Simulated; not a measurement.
C2H2 in its lowest state found on the top face of a (100) slab of Rh (Fm-3m (No. 225)), 4 planes, outer planes Rh (top) and Rh (bottom); 1 a cell of 28.78 Å², its atoms last:

```
Rh C H
1.0
     5.36480    0.00000    0.00000
     0.00000    5.36480    0.00000
     0.00000    0.00000   23.69022
Rh C H
16 2 2
Direct
  0.25000 0.25000 0.33769
  0.25000 0.75000 0.33769
  0.75000 0.25000 0.33769
  0.75000 0.75000 0.33769
  0.50000 0.50000 0.41776
  0.50000 0.00000 0.41776
  0.00000 0.50000 0.41776
  0.00000 0.00000 0.41776
  0.75072 0.74917 0.49809
  0.75005 0.24977 0.49792
  0.25021 0.74993 0.49791
  0.24984 0.25015 0.49828
  0.00163 0.00159 0.57767
  0.99232 0.50774 0.58142
  0.50350 0.99640 0.57624
  0.49845 0.49832 0.57767
  0.09876 0.21735 0.64212
  0.28249 0.40100 0.64210
  0.99922 0.16756 0.68112
  0.33231 0.50056 0.68110
```

All numbers below come from DFT PBE+D3(BJ), scalar-relativistic, plane waves, PAW. Cutoff 420 eV; k points 4×4×1 on the computed 20-atom cell (Γ-centred); Gaussian smearing, width 0.10 eV; no spin polarisation. The cell repeats along c with a dipole correction in the vacuum.

The clean top face has a work function of 5.12 eV. Adsorption changes the slab's dipole along +c by Δp = +0.1579 e·Å a cell (+0.76 D an adsorbate).

**Question.** What change of work function does the Helmholtz equation give?

**Answer.** A sheet of dipoles makes a step in an electron's potential energy of −e·Δp/(ε0·A), and e/ε0 = 180.95 eV·Å for Δp in e·Å: −180.95 × (0.1579)/28.78 = -0.99 eV. This is the change of φ(top) − φ(bottom). If the bottom face is unmoved, φ(top) becomes 4.13 eV.

**Question.** How does that compare with the calculation?

**Answer.** φ(top) changes by -1.00 eV and φ(bottom) by 0.00 eV, so their difference changes by -1.00 eV. The bottom face hardly moves.

**Question.** What does the sign say about the electrons?

**Answer.** The change of dipole points out of the surface, so the work function falls. The molecule's own dipole can set this sign. Δp also holds the adsorbate's own dipole and the moves of the surface atoms, so it isn't a charge transfer alone.

Wall-clock times, where recorded: PBE+D3(BJ) cell relaxation, 2.8 s; PBE+D3(BJ) single point (3 runs, 4 to 20 atoms), 1.8 to 31 s each; PBE+D3(BJ) relaxation (4 runs, 4 to 20 atoms), 10 s to 10 min each. They ran on 4 threads of Arm Neoverse V1 or Arm Neoverse V2. Launch command of the longest: `dft run input.yaml --threads 4 --pin off --max-ram 10240MiB --backend cpu --events-out ev --progress --plain --runs-dir out`. The times give a sense of scale, and aren't a controlled comparison. The hosts were shared, and the program was a development build.
